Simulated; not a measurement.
# Mo2N (R-3m): equation of state

Aim: energy against volume of Mo2N in PBEsol, for its equilibrium volume and stiffness.

All numbers are computed with an electronic-structure code; they aren't measurements. Logs are shortened: lines on timing, memory, paths and dates and some standing lists are left out, and cuts for length are marked.

## Step 1: The crystal as given

The structure is trigonal, space group R-3m (No. 166). The conventional cell has a = 2.882 Å, b = 2.882 Å, c = 15.006 Å, α = 90.00°, β = 90.00°, γ = 120.00°. Mo (site symmetry 3m) has 3 N at 2.15 Å as nearest neighbours. N (site symmetry -3m) has 6 Mo at 2.15 Å as nearest neighbours.

The cell comes from a database or a generator and needn't be the stable form of this composition.

## Step 2: Equation of state, PBEsol

Potentials or basis: all-electron LAPW, scalar-relativistic.

This step only gathers the single runs of the series.

What came out:

* Equilibrium volume: 11.73 Å³/atom
* Bulk modulus at fixed shape and positions: 338 GPa
* Pressure derivative of the bulk modulus: 4.4

Energy against volume, from the lowest point:
| volume (Å³/atom) | energy (meV/atom) |
| --- | --- |
| 11.271 | 20.60 |
| 11.510 | 4.56 |
| 11.750 | 0.00 |
| 11.990 | 5.72 |
| 12.230 | 20.65 |
| 12.470 | 43.81 |
| 12.709 | 74.34 |

Caveat: the cell was scaled at fixed shape and fractional positions, which overstates the stiffness of a crystal with free parameters, most of all of layers and chains.

Timing: the PBEsol equation of state behind this (3 atoms in its input) took 4.5 min on 2 threads of Arm Neoverse V2. The host was shared, so the time is rough. The program was a development build.
